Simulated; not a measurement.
**Epitaxial strain in Te2Rh: moduli and critical thickness**

Computed with DFT PBEsol, scalar-relativistic, plane waves, PAW. Settings: 420 eV cutoff, 12×12×8 k-mesh, Gaussian smearing of 0.10 eV, no spin polarisation.

Reference structure (relaxed):

```xyz
3
Lattice="3.9131 0.0000 0.0000 -1.9565 3.3888 0.0000 0.0000 0.0000 5.2924" Properties=species:S:1:pos:R:3 pbc="T T T"
Te    0.0000    2.2592    1.3559
Te    1.9565    1.1296    3.9365
Rh    0.0000    0.0000    0.0000
```

The a-b plane is strained alike in both directions, as on a substrate, while c and the atoms relax within the symmetry that the strain leaves. Stress is positive in compression; energies are free energies at the smearing used, per atom. In a metal the modulus and the response of c depend on the k mesh and the smearing, and in simple metals such as Al they can be off by tens of per cent.

A cell with an odd number of electrons and no spin polarisation is a metal by construction and may be lower with spin.

```tsv
strain (%)	c (Å)	σ in plane (GPa)	ΔE (meV/atom)
-6.0	5.7537	8.29	73.16
-4.0	5.5767	5.58	31.70
-2.0	5.4261	2.64	7.59
+0.0	5.2924	0.00	0.00
+2.0	5.1735	-2.34	7.03
+4.0	5.0594	-4.44	26.81
+6.0	4.9563	-6.36	58.17
```

Problem. Get the biaxial modulus twice, from the stresses and from the energies of the innermost pair.

Solution. From stress: M = −Δσ/Δε = (2.64 − (-2.34)) / 0.040 = 125 GPa. Two in-plane directions each store σε/2, so the energy density is Mε²: M = (mean ΔE)/(V ε²) = 7.31 meV / (23.393 Å³ × 0.020²) × 0.16022 GPa Å³/meV = 125 GPa. The two agree.

Problem. How well does Mε², with M from the stresses, predict the outermost points?

Solution. 65.5 meV predicted against 73.2 computed at -6.0 %; 65.5 meV predicted against 58.2 computed at +6.0 %. Compression costs more than stretching, the usual sign of bonds that stiffen as they shorten.

Problem. How does c respond, and up to what thickness can a film with 1 % or 2 % misfit stay coherent on a thick substrate?

Solution. c answers with ε_c = −1.19 ε. In an isotropic solid that ratio is 2ν/(1 − ν), so ν = r/(2 + r) = 0.37. A film of thickness h stores Mε²h per area, 12.5 mJ/m² per nm at 1 %. The Matthews–Blakeslee balance for pure edge misfit dislocations, h = b/(8πf(1 + ν)) × (ln(h/b) + 1), with b taken as the in-plane vector a = 3.91 Å, solved by iteration, gives 3.7 nm at f = 1 % and 1.2 nm at 2 %. This is an isotropic estimate in which the moduli cancel; the real Burgers vector, glide system, anisotropy and slow kinetics can shift it by a factor of a few, mostly upward.

Wall time of the runs with 3 atoms in the input, where recorded: PBEsol single point, 14 s; PBEsol cell relaxation (6 runs), 1.7 to 2 min each. They ran on one thread (processor not recorded). Launch command: `dft run input.yaml --threads 1 --pin off --max-ram 1331MiB --backend cpu --events-out ev --progress --plain --runs-dir out`. Each time covers all that its run computed. The program was a development build.
